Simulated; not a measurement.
Crystal: CaHg.

```
Hg Ca
1.0
     3.75465    0.00000    0.00000
     0.00000    3.75465    0.00000
     0.00000    0.00000    3.75465
Hg Ca
1 1
Direct
  0.50000 0.50000 0.50000
  0.00000 0.00000 0.00000
```

The cell comes from a database or a generator and needn't be the stable form of this composition.

| Quantity | Value |
| --- | --- |
| Program | unnamed code |
| Task | relaxation of cell and atoms |
| Functional | LDA |
| Potentials or basis | built-in PAW |
| Cutoff | 420 eV (not typed: the program's choice for these potentials) |
| k mesh | 5 × 5 × 5 |
| Occupations | fermi-dirac, width 0.05 eV |
| Spin | spin-orbit coupling, no magnetisation |

At the start: volume 26.47 Å³/atom.

Question: How do energy, volume and symmetry change on relaxing?

Answer: It ends after 4 steps and the volume is 23.92 Å³/atom (-9.6 %); space group Pm-3m (No. 221, to 0.05 Å).

The path:
```csv
step,energy change (eV),largest force (eV/Å),volume (Å³)
1,0.0000,0.0000,52.93
2,-0.0721,0.0000,48.01
3,-0.0722,0.0000,47.85
4,-0.0716,0.0000,47.85
```

Final structure:
```
Hg Ca
1.0
     3.63044    0.00000    0.00000
     0.00000    3.63044    0.00000
     0.00000    0.00000    3.63044
Hg Ca
1 1
Direct
  0.50000 0.50000 0.50000
  0.00000 0.00000 0.00000
```

Caveat: the plane-wave basis is chosen anew once the cell has moved, so the energies of steps on either side of that aren't comparable; the PAW data sets come from PBE, with cores solved anew for the run's functional, which leaves a small shift of forces and pressure.

Time and hardware: the LDA cell relaxation with spin-orbit coupling behind this (2 atoms in its input) took 9 s of wall time on 2 threads of Intel Xeon at 2.7 GHz, with a peak memory of 0.45 GiB. Command: `dft run input.yaml --threads 2 --pin off --max-ram 5632MiB --backend cpu --events-out ev --progress --plain --runs-dir out`. The host was shared with other jobs. The program was a development build.
